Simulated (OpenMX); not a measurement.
# Bi (C2/m) in OpenMX: further runs, part 3 of 3

OpenMX 3.8.5. The steps go on from the part before.

### 4 Single point, PBE

This run uses another cell than the first one, of 32.66 Å³/atom, 1.091 times its volume.

Bi.dat

```
System.CurrrentDirectory             ./
System.Name                          Bi
DATA.PATH                            ./DFT_DATA13
level.of.stdout                      1
level.of.fileout                     1
Species.Number                       1
<Definition.of.Atomic.Species
  Bi  Bi8.0-s3p2d2f1         Bi_PBE13
Definition.of.Atomic.Species>

Atoms.Number                         2
Atoms.SpeciesAndCoordinates.Unit     FRAC
<Atoms.SpeciesAndCoordinates
    1  Bi    0.7530610000    0.7530610000    0.8573820000   7.500  7.500
    2  Bi    0.2469390000    0.2469390000    0.1426180000   7.500  7.500
Atoms.SpeciesAndCoordinates>

Atoms.UnitVectors.Unit               Ang
<Atoms.UnitVectors
     3.4414490040   -3.0902406750    0.0000000000
     3.4414490040    3.0902406750    0.0000000000
    -1.2432027094    0.0000000000    3.0714698416
Atoms.UnitVectors>

scf.XcType                           GGA-PBE
scf.SpinPolarization                 off
scf.ElectronicTemperature            580.226
scf.energycutoff                     500.0
scf.maxIter                          100
scf.EigenvalueSolver                 band
scf.Kgrid                            5 5 7
scf.Mixing.Type                      rmm-diisk
scf.Init.Mixing.Weight               0.05
scf.Min.Mixing.Weight                0.001
scf.Max.Mixing.Weight                0.3
scf.Mixing.History                   25
scf.Mixing.StartPulay                8
scf.criterion                        1.0e-8
scf.stress.tensor                    on
MD.Type                              nomd
```

Potentials or basis: OpenMX 2013 PBE set, Bi8.0-s3p2d2f1, grid cutoff 500 Ry.

Launch:

```bash
$ openmx Bi.dat -nt 1 > Bi.std
```

Bi.out:

```text
Required cutoff energy (Ryd) for 3D-grids = 500.0000
      Used cutoff energy (Ryd) for 3D-grids = 504.8995, 504.8995, 516.7829
  Num. of grids of a-, b-, and c-axes = 60, 60, 42

  Num.Grid1.    60
  Num.Grid2.    60
  Num.Grid3.    42

  Cell_Volume =    440.865791419409 (Bohr^3)
  GridVol     =      0.002915779044 (Bohr^3)
  Cell vectors (bohr) of the grid cell (gtv)
    gtv_a =  0.108389927020, -0.097328468575,  0.000000000000
    gtv_b =  0.108389927020,  0.097328468575,  0.000000000000
    gtv_c = -0.055936011167,  0.000000000000,  0.138196104353
    |gtv_a| =  0.145675004976
    |gtv_b| =  0.145675004976
    |gtv_c| =  0.149087224817

***********************************************************

***********************************************************
                  SCF history at MD= 1
***********************************************************

   SCF=   1  NormRD=  1.000000000000  Uele= -22.664966771580
   SCF=   2  NormRD=  0.566018585380  Uele= -22.709603873041
   SCF=   3  NormRD=  0.513926788299  Uele= -22.761656552963
   SCF=   4  NormRD=  0.322463298291  Uele= -22.953762024042
   SCF=   5  NormRD=  0.204386197803  Uele= -23.071333953004
   SCF=   6  NormRD=  0.130991290881  Uele= -23.143432066392
   SCF=   7  NormRD=  0.084987990641  Uele= -23.187712625111
   SCF=   8  NormRD=  0.055875716449  Uele= -23.214945598028
   SCF=   9  NormRD=  0.005212425004  Uele= -23.259246640027
   SCF=  10  NormRD=  0.000612561756  Uele= -23.258978185438
   SCF=  11  NormRD=  0.000170757141  Uele= -23.259014962929
   SCF=  12  NormRD=  0.000010412779  Uele= -23.258978433194
   SCF=  13  NormRD=  0.000002555753  Uele= -23.258976979499
   SCF=  14  NormRD=  0.000000311191  Uele= -23.258976940207
   SCF=  15  NormRD=  0.000000023984  Uele= -23.258977056640
   SCF=  16  NormRD=  0.000000001255  Uele= -23.258977063211

***********************************************************
        Total energy (Hartree) at MD = 1
***********************************************************

  Uele.        -23.258977063211

  Ukin.         78.687730397915
  UH0.       -1623.068776135750
  UH1.           0.003825603948
  Una.         -65.793906978870
  Unl.         -11.517099855991
  Uxc0.        -15.258876717719
  Uxc1.        -15.258876717719
  Ucore.      1500.359681442854
  Uhub.          0.000000000000
  Ucs.           0.000000000000
  Uzs.           0.000000000000
  Uzo.           0.000000000000
  Uef.           0.000000000000
  UvdW           0.000000000000
  Utot.       -151.846298961331

  Note:

  Utot = Ukin+UH0+UH1+Una+Unl+Uxc0+Uxc1+Ucore+Uhub+Ucs+Uzs+Uzo+Uef+UvdW

  Uene:   band energy
  Ukin:   kinetic energy
  UH0:    electric part of screened Coulomb energy
  UH1:    difference electron-electron Coulomb energy
  Una:    neutral atom potential energy
  Unl:    non-local potential energy
  Uxc0:   exchange-correlation energy for alpha spin
[... 85 lines left out ...]
    5   -0.98136071772192  -0.98136071772192
    6   -0.98015861266377  -0.98015861266377
[... 14 lines left out ...]
   21    0.16782995640441   0.16782995640441
   22    0.18754536236528   0.18754536236528
   [... 30 higher levels ...]

***********************************************************
                   Mulliken populations
***********************************************************

  Total spin moment (muB)   0.000000000

                    Up spin      Down spin     Sum           Diff
      1   Bi      7.500000000  7.500000000  15.000000000   0.000000000
      2   Bi      7.500000000  7.500000000  15.000000000   0.000000000

 Sum of MulP: up   =    15.00000 down          =    15.00000
              total=    30.00000 ideal(neutral)=    30.00000

  Decomposed Mulliken populations

    1   Bi          Up spin      Down spin     Sum           Diff
            multiple
  s           0    0.961466733  0.961466733   1.922933466   0.000000000
   sum over m      0.961466733  0.961466733   1.922933466   0.000000000
  s           1    0.029503035  0.029503035   0.059006069   0.000000000
   sum over m      0.029503035  0.029503035   0.059006069   0.000000000
  s           2   -0.001432455 -0.001432455  -0.002864910   0.000000000
   sum over m     -0.001432455 -0.001432455  -0.002864910   0.000000000
   sum over m+mul  0.989537312  0.989537312   1.979074625   0.000000000
  px          0    0.416285607  0.416285607   0.832571215   0.000000000
  py          0    0.400922350  0.400922350   0.801844700   0.000000000
  pz          0    0.389278087  0.389278087   0.778556173   0.000000000
   sum over m      1.206486044  1.206486044   2.412972088   0.000000000
  px          1   -0.009556162 -0.009556162  -0.019112323   0.000000000
  py          1   -0.010886435 -0.010886435  -0.021772869   0.000000000
  pz          1   -0.014914572 -0.014914572  -0.029829144   0.000000000
   sum over m     -0.035357168 -0.035357168  -0.070714336   0.000000000
   sum over m+mul  1.171128876  1.171128876   2.342257751   0.000000000
  d3z^2-r^2   0    0.999280668  0.999280668   1.998561336   0.000000000
  dx^2-y^2    0    0.998856680  0.998856680   1.997713360   0.000000000
  dxy         0    0.999078694  0.999078694   1.998157387   0.000000000
  dxz         0    0.999068348  0.999068348   1.998136695   0.000000000
  dyz         0    0.999228534  0.999228534   1.998457068   0.000000000
   sum over m      4.995512923  4.995512923   9.991025847   0.000000000
  d3z^2-r^2   1    0.052068275  0.052068275   0.104136550   0.000000000
  dx^2-y^2    1    0.054674541  0.054674541   0.109349083   0.000000000
  dxy         1    0.043298500  0.043298500   0.086597000   0.000000000
  dxz         1    0.050333426  0.050333426   0.100666852   0.000000000
  dyz         1    0.045575928  0.045575928   0.091151856   0.000000000
   sum over m      0.245950670  0.245950670   0.491901341   0.000000000
   sum over m+mul  5.241463594  5.241463594  10.482927187   0.000000000
  f5z^2-3r^2  0    0.015037413  0.015037413   0.030074826   0.000000000
  f5xz^2-xr^2 0    0.015881428  0.015881428   0.031762855   0.000000000
  f5yz^2-yr^2 0    0.014748783  0.014748783   0.029497566   0.000000000
  fzx^2-zy^2  0    0.017022431  0.017022431   0.034044863   0.000000000
  fxyz        0    0.008857113  0.008857113   0.017714226   0.000000000
  fx^3-3*xy^2 0    0.011884600  0.011884600   0.023769200   0.000000000
  f3yx^2-y^3  0    0.014438451  0.014438451   0.028876901   0.000000000
   sum over m      0.097870218  0.097870218   0.195740437   0.000000000
   sum over m+mul  0.097870218  0.097870218   0.195740437   0.000000000

    2   Bi          Up spin      Down spin     Sum           Diff
            multiple
  s           0    0.961466733  0.961466733   1.922933466   0.000000000
   sum over m      0.961466733  0.961466733   1.922933466   0.000000000
  s           1    0.029503035  0.029503035   0.059006069   0.000000000
   sum over m      0.029503035  0.029503035   0.059006069   0.000000000
  s           2   -0.001432455 -0.001432455  -0.002864910   0.000000000
   sum over m     -0.001432455 -0.001432455  -0.002864910   0.000000000
   sum over m+mul  0.989537312  0.989537312   1.979074625   0.000000000
  px          0    0.416285608  0.416285608   0.832571215   0.000000000
  py          0    0.400922350  0.400922350   0.801844700   0.000000000
  pz          0    0.389278087  0.389278087   0.778556173   0.000000000
   sum over m      1.206486044  1.206486044   2.412972088   0.000000000
  px          1   -0.009556162 -0.009556162  -0.019112323   0.000000000
  py          1   -0.010886435 -0.010886435  -0.021772869   0.000000000
  pz          1   -0.014914572 -0.014914572  -0.029829144   0.000000000
   sum over m     -0.035357168 -0.035357168  -0.070714337   0.000000000
   sum over m+mul  1.171128876  1.171128876   2.342257752   0.000000000
  d3z^2-r^2   0    0.999280668  0.999280668   1.998561336   0.000000000
  dx^2-y^2    0    0.998856680  0.998856680   1.997713360   0.000000000
  dxy         0    0.999078694  0.999078694   1.998157387   0.000000000
  dxz         0    0.999068348  0.999068348   1.998136695   0.000000000
  dyz         0    0.999228534  0.999228534   1.998457068   0.000000000
   sum over m      4.995512923  4.995512923   9.991025847   0.000000000
  d3z^2-r^2   1    0.052068275  0.052068275   0.104136550   0.000000000
  dx^2-y^2    1    0.054674541  0.054674541   0.109349082   0.000000000
  dxy         1    0.043298500  0.043298500   0.086597000   0.000000000
  dxz         1    0.050333426  0.050333426   0.100666852   0.000000000
  dyz         1    0.045575928  0.045575928   0.091151856   0.000000000
   sum over m      0.245950670  0.245950670   0.491901341   0.000000000
   sum over m+mul  5.241463594  5.241463594  10.482927187   0.000000000
  f5z^2-3r^2  0    0.015037413  0.015037413   0.030074826   0.000000000
  f5xz^2-xr^2 0    0.015881428  0.015881428   0.031762855   0.000000000
  f5yz^2-yr^2 0    0.014748783  0.014748783   0.029497566   0.000000000
  fzx^2-zy^2  0    0.017022431  0.017022431   0.034044863   0.000000000
  fxyz        0    0.008857113  0.008857113   0.017714226   0.000000000
  fx^3-3*xy^2 0    0.011884600  0.011884600   0.023769200   0.000000000
  f3yx^2-y^3  0    0.014438451  0.014438451   0.028876901   0.000000000
   sum over m      0.097870218  0.097870218   0.195740437   0.000000000
   sum over m+mul  0.097870218  0.097870218   0.195740437   0.000000000

***********************************************************
       xyz-coordinates (Ang) and forces (Hartree/Bohr)
***********************************************************

<coordinates.forces
  2
    1    Bi     4.11734   0.00000   2.63342  -0.000502577131  0.000000015445 -0.001317684802
    2    Bi     1.52235  -0.00000   0.43805   0.000502577130 -0.000000015445  0.001317684802
coordinates.forces>

***********************************************************
       Fractional coordinates of the final structure
***********************************************************

     1     Bi     0.75306100000000   0.75306100000000   0.85738200000000
     2     Bi     0.24693900000000   0.24693900000000   0.14261800000000
```

Run time: 3.9 min. Hardware: 1 thread of Intel Xeon 6975P-C (Granite Rapids), shared host; peak memory 1.6 GiB.

What came out:

```yaml
Free_energy: -4131.9556 eV
Pressure: 3.2 GPa
Largest_force: 0.073 eV/Å
Band_gap_on_the_k_mesh: none (metal or under the smearing width)
```

Forces on the atoms (eV/Å):
```
Bi  -0.026  0.000 -0.068
Bi   0.026  0.000  0.068
```

Caveat: the basis has few d functions beyond the semicore shells, which can make volumes several per cent too large; spin-orbit coupling is left out, which moves the levels of the heavy elements; the basis of atomic orbitals isn't converged, which shifts pressures, moduli and gaps.

### 5 Overview

```tsv
cell	gap on the mesh (eV)	pressure (GPa)	largest force (eV/Å)
C2/m, 29.94 Å³/atom	none	9.6	0.22
C2/m, 31.3 Å³/atom	none	6.1	0.14
C2/m, 32.66 Å³/atom	none	3.2	0.07
```

Alike in all rows: task single point; level PBE; potentials or basis OpenMX 2013 PBE set, Bi8.0-s3p2d2f1, grid cutoff 500 Ry; no spin polarisation; k mesh 5 × 5 × 7; smearing fermi-dirac 0.05 eV.

Caveats: the basis has few d functions beyond the semicore shells, which can make volumes several per cent too large; spin-orbit coupling is left out, which moves the levels of the heavy elements; the basis of atomic orbitals isn't converged, which shifts pressures, moduli and gaps.

Absolute energies hang on the potentials; compare differences alone.
